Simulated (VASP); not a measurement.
## BeSe: RPA correlation energy with PBE

Crystal: BeSe.

```xyz
2
Lattice="0.0000 2.5684 2.5684 2.5684 0.0000 2.5684 2.5684 2.5684 0.0000" Properties=species:S:1:pos:R:3 pbc="T T T"
Se    3.8525    3.8525    3.8525
Be    0.0000    0.0000    0.0000
```

The cell isn't the ideal one: volume scaled by 1.04.

| Item | Value |
| --- | --- |
| Program | VASP 6.6.1 |
| Task | RPA correlation energy |
| Functional | PBE |
| Potentials or basis | VASP PAW PBE potentials, release 64 (Se_GW, Be_GW) |
| Cutoff | 350 eV |
| k mesh | 5 × 5 × 5 |
| Occupations | gaussian, width 0.05 eV |
| Spin | no spin polarisation |
| Cutoff of the response function | 200 |
| Frequency points | 8 |
| Further INCAR settings | ALGO = ACFDT; EDIFF = 1e-08; NBANDS = 531 |

```json
{
  "Band gap on the k mesh, mean-field level": "2.85 eV, indirect (least direct gap 4.37 eV)",
  "RPA correlation energy": "-5.836 eV/atom",
  "RPA total energy per cell": "-25.387 eV",
  "RPA correlation energy per cell": "-11.671 eV"
}
```

Levels at points of the mesh, in eV from the valence-band top:
| k point | band 1 | band 2 | band 3 | band 4 | band 5 | band 6 | band 7 | band 8 |
| --- | --- | --- | --- | --- | --- | --- | --- | --- |
| (0.00, 0.00, 0.00) | -13.83 | 0.00 | 0.00 | 0.00 | 4.37 | 5.00 | 5.00 | 5.00 |

Wall time 6.4 min on 1 thread of Intel(R) Xeon(R) Platinum 8488C (Sapphire Rapids), with other jobs on the host, peak memory 0.73 GiB.

Caveat: the k mesh is coarse (spacing up to 0.42 Å⁻¹), so the values aren't converged; an odd mesh through Γ misses points on the zone boundary, where band edges often lie.
